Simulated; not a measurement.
## A run on WO₃ that went wrong

Someone meant to compute WO₃ with PBE, plane waves and PAW and wrote this input.

```yaml
crystal:
  lattice:
    - [5.3031, 0.0, 0.0]
    - [0.0, 5.3031, 0.0]
    - [0.0, 0.0, 3.9348]
  atoms:
    - { symbol: W, position: [0.5, 0.0, 0.9336] }
    - { symbol: W, position: [0.0, 0.5, 0.0664] }
    - { symbol: O, position: [0.25, 0.75, 0.0] }
    - { symbol: O, position: [0.75, 0.75, 0.0] }
    - { symbol: O, position: [0.75, 0.25, 0.0] }
    - { symbol: O, position: [0.25, 0.25, 0.0] }
    - { symbol: O, position: [0.5, 0.0, 0.494] }
    - { symbol: O, position: [0.0, 0.5, 0.506] }
basis:
  ecutwfc: 420
kpoints:
  mp_grid: { grid: [6, 6, 8] }
hamiltonian:
  xc: pbe
scf:
  occupations: { method: fermi_dirac, width: 0.33 }
output:
  forces: true
  stress: true
  eigenvalues: true
```

Command:

```bash
dft run input.yaml --threads 2 --pin off --max-ram 5120MiB --backend cpu --events-out ev --progress --plain --runs-dir out
```

The program printed (HF is the Harris–Foulkes energy, dr2 the density residual in eV):

```text
band count auto-derived: 43 (N_el = 64.0; filled up to band 32; 40 by the electrons, moments and atoms)
Pseudopotential: W, paw, valence charge 14, recommended cutoff 420 eV (normal)
Pseudopotential: O, paw, valence charge 6, recommended cutoff 420 eV (normal)
Crystal: 8 atoms, lattice volume = 110.658 Å³
Basis set: ecut = 420 eV, 2141 PW (Γ), exchange–correlation on 72×72×54 points (8 copies of the dense FFT grid, shifted against one another)
Bands: 43, of which v1, the nominal top of the filled ones, is band 32 counted from 1 (31 counted from 0)
Symmetry: 16 space group operations
Space group: P4/nmm (ITA 129), of the structure as read, at distance tolerance 4.8e-5 Å
k-points: 50 of 288
Initial density: superposition of atomic densities, corrected by the library's trained network
SCF iter   1: HF=-24176.754255 eV  Δρ=3.64e-3  dr2=1.56e-2
SCF iter   2: HF=-24176.752659 eV  Δρ=1.58e-3  dr2=1.61e-3
SCF iter   3: HF=-24176.752775 eV  Δρ=6.33e-4  dr2=2.34e-4
SCF iter   4: HF=-24176.752955 eV  Δρ=1.55e-4  dr2=1.68e-5
SCF iter   5: HF=-24176.752146 eV  Δρ=1.91e-4  dr2=4.12e-5
SCF iter   6: HF=-24176.752139 eV  Δρ=2.52e-5  dr2=3.19e-7
SCF iter   7: F=-24176.752139 eV  HF=-24176.752139 eV  Δρ=2.91e-6  dr2=5.78e-9
SCF 1 converged in 7 iterations: F = -24176.752139 eV  dr2 = 5.78e-9
SCF converged after 7 iterations
Free energy (F): -24176.752139 eV
E sigma→0 (E₀):  -24176.639752 eV
Entropy (-TS):   -0.224775 eV (-28.097 meV/atom)
Fermi energy:    6.927283 eV
--- Forces (eV/Å), atoms counted from 1 ---
  atom   1  W      0.00000000     0.00000000     0.80368371
  atom   2  W      0.00000000     0.00000000    -0.80368371
  atom   3  O      0.00000000     0.00000000     0.00000000
  atom   4  O      0.00000000    -0.00000000     0.00000000
  atom   5  O      0.00000000     0.00000000     0.00000000
  atom   6  O      0.00000000    -0.00000000     0.00000000
  atom   7  O      0.00000000     0.00000000    -1.14864044
  atom   8  O      0.00000000     0.00000000     1.14864044
--- Stress (GPa, compression-positive) ---
        6.812607       0.000000       0.000000
        0.000000       6.812607       0.000000
        0.000000       0.000000      10.312545
  P = ⅓ Tr σ = 7.9793 GPa (79.793 kbar)
```

**Question.** The run finished without an error. What is wrong all the same?

**Answer.** The fault is a smearing wider than the gap allows. The width is not small against the gap, so it moves electrons across it. The cure is a narrow smearing or fixed occupations.

The change to the input:

```diff
 scf:
-  occupations: { method: fermi_dirac, width: 0.33 }
+  occupations: { method: gaussian, width: 0.02 }
```

The mended run converges, with a pressure of 7.63 GPa, a largest force of 1.060 eV/Å, a gap on the mesh of 0.65 eV. The faulty run's energy lay 6.10 meV per atom higher.

Time of the mended run: 16 s on 2 threads of Intel(R) Xeon(R) Processor @ 2.50GHz (Skylake/Cascade Lake), with other jobs on the host, peak memory 0.49 GiB.

This form isn't the usual stable structure of the compound.